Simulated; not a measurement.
# Property card for Cs3Bi2Br9

All numbers below come from DFT PBE, scalar-relativistic, plane waves, PAW.

Settings: cutoff 420 eV, Γ-centred mesh 3×3×4 on the computed 14-atom cell, Gaussian smearing of 0.02 eV; no spin polarisation.

The structure is relaxed at this level of theory with its symmetry kept. Whether it is the stable form of this composition wasn't checked.

Space group P-3m1 (No. 164). a = 8.207 Å, b = 8.207 Å, c = 10.118 Å, α = 90.00°, β = 90.00°, γ = 120.00°
```tsv
atom	site	symmetry	x	y	z
Cs	2d	3m.	0.6667	0.3333	0.6607
Cs	1a	-3m.	0.0000	0.0000	0.0000
Bi	2d	3m.	0.6667	0.3333	0.1854
Br	3e	.2/m.	0.5000	0.5000	0.0000
Br	6i	.m.	0.3403	0.1701	0.3334
```

| Quantity | Value |
| --- | --- |
| Space group | P-3m1 (No. 164) |
| Volume per atom | 284.5 bohr³ |
| Formation energy from the elements' standard states (Br, Hg as crystals; uncorrected) | -1.273 eV/atom |
| Kohn–Sham band gap | 2.61 eV |
| Löwdin character of the top 1 eV of the valence band | Br 4p 97 % |
| Löwdin character of the lowest 1 eV of the conduction band | Bi 6p 62 %, Br 4p 29 % |

Spin-orbit coupling is left out, which matters for the bands of heavy elements.

Cost: 1 run of about 5.5 core-minutes, on Arm Neoverse V1 (shared hosts).